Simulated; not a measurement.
NbPd2:

```
CELL_PARAMETERS angstrom
-1.41761 1.97229 4.22047
1.41761 -1.97229 4.22047
1.41761 1.97229 -4.22047
ATOMIC_POSITIONS crystal
Pd 0.33342 0.33342 0.00000
Pd 0.66658 0.66658 0.00000
Nb 0.00000 0.00000 0.00000
```

The cell comes from a database or a generator and needn't be the stable form of this composition.

| Property | Result |
| --- | --- |
| Program | unnamed code |
| Task | relaxation of cell and atoms |
| Functional | PBEsol |
| Potentials or basis | built-in PAW |
| Cutoff | 420 eV (not typed: the program's choice for these potentials) |
| k mesh | 11 × 11 × 11 |
| Occupations | fermi-dirac, width 0.05 eV |
| Spin | no spin polarisation |

At the start: volume 15.73 Å³/atom.

**Question.** How do energy, volume and symmetry change on relaxing?

**Answer.** It ends after 7 steps and the volume is 15.26 Å³/atom (-3.0 %); space group Immm (No. 71, to 0.05 Å).

The path:
```csv
step,energy change (eV),largest force (eV/Å),volume (Å³)
1,0.0000,0.0680,47.20
2,-0.0292,0.0031,45.91
3,-0.0295,0.0026,45.78
4,-0.0295,0.0027,45.77
5,-0.0291,0.0027,45.77
6,-0.0291,0.0004,45.77
7,-0.0291,0.0003,45.77
```

Final structure:
```cif
data_structure
_symmetry_space_group_name_H-M 'P 1'
_symmetry_Int_Tables_number 1
_cell_length_a 4.8165
_cell_length_b 4.8165
_cell_length_c 4.8165
_cell_angle_alpha 146.159
_cell_angle_beta 132.061
_cell_angle_gamma 59.966
_cell_volume 45.77
loop_
_atom_site_label
_atom_site_type_symbol
_atom_site_fract_x
_atom_site_fract_y
_atom_site_fract_z
_atom_site_occupancy
Pd1 Pd 0.33366 0.33366 0.00000 1
Pd2 Pd 0.66634 0.66634 0.00000 1
Nb1 Nb 0.00000 0.00000 0.00000 1
```

Caveat: the plane-wave basis is chosen anew once the cell has moved, so the energies of steps on either side of that aren't comparable; the PAW data sets come from PBE, with cores solved anew for the run's functional, which leaves a small shift of forces and pressure.

Cost: the PBEsol cell relaxation behind this (3 atoms in its input) took 52 s (wall time) on 2 threads of Intel Xeon Platinum 8259CL (Skylake/Cascade Lake), with a peak memory of 0.6 GiB. The command was `dft run input.yaml --threads 2 --pin off --max-ram 5632MiB --backend cpu --events-out ev --progress --plain --runs-dir out`. The host was shared, and the program was a development build.
